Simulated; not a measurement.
## O-17 NMR of the central transition in SiO2

Cell: a computed structure from the Materials Project (it need not be an observed phase).

```
CELL_PARAMETERS angstrom
5.18680 0.00000 0.00000
0.00000 8.46472 0.00000
-2.55106 0.00000 4.56164
ATOMIC_POSITIONS crystal
Si 0.62242 0.93879 0.35239
Si 0.37758 0.43879 0.64761
Si 0.28910 0.06358 0.68568
Si 0.71090 0.56358 0.31432
O 0.93863 0.02664 0.52906
O 0.06137 0.52664 0.47094
O 0.44082 0.01224 0.02641
O 0.56371 0.46511 0.47624
O 0.33352 0.25114 0.66598
O 0.55918 0.51224 0.97359
O 0.43629 0.96511 0.52376
O 0.66648 0.75114 0.33402
```

Sites (sets of like atoms) are named by element and the number of their first atom in this list.

Method: Kohn–Sham DFT, PBE, plane waves and PAW, scalar-relativistic, 420 eV cutoff, Γ-centred 5×3×5 k-points, Fermi–Dirac smearing 0.02 eV.

O-17 has I = 5/2 and Q = -25.58 mb (Pyykkö 2018); at 14.1 T its Larmor frequency is ν₀ = 81.4 MHz. Only the quadrupole interaction is simulated: positions count from each site's isotropic chemical shift, and J coupling is left out, as are shift anisotropy and dipolar coupling, which fast spinning averages.

(1) Give C_Q, η, the quadrupolar product P_Q = |C_Q|(1 + η²/3)^½, the second-order isotropic shift and the breadth of the pattern (fast magic-angle spinning) for each O site.

## Answers

(1) 

| site | first shell | C_Q (MHz) | η | P_Q (MHz) | δ_QIS (ppm) | breadth (kHz) |
| --- | --- | --- | --- | --- | --- | --- |
| O5 | 2 Si at 1.62 Å, angle 162° | -6.48 | 0.05 | 6.48 | -38.0 | 6.74 |
| O7 | 2 Si at 1.62 Å, angle 170° | -6.58 | 0.02 | 6.58 | -39.2 | 6.88 |
| O8 | 2 Si at 1.62 Å, angle 157° | -6.36 | 0.08 | 6.37 | -36.7 | 6.57 |
| O9 | 2 Si at 1.61 Å, angle 180° | -6.60 | 0.00 | 6.60 | -39.5 | 6.89 |

δ_QIS = −(ν_Q²/30ν₀²)[I(I+1) − 3/4](1 + η²/3) × 10⁶ ppm with ν_Q = 3|C_Q|/[2I(2I−1)]; it falls as 1/B₀² in ppm, and the breadth as 1/B₀ in kHz.

At O5, O7, O8 and O9 V_zz points along the line of its two bonds (within 1°) in each case.

A run of the calculation behind this (12 atoms in its input) needed 20 s of wall time on one thread of Intel Xeon Platinum 8375C (Ice Lake), with a peak memory of 0.53 GiB. Launch command: `dft run input.yaml --threads 1 --pin off --max-ram 2560MiB --backend cpu --events-out ev --progress --plain --runs-dir out`. The host was shared, and the program was a development build.
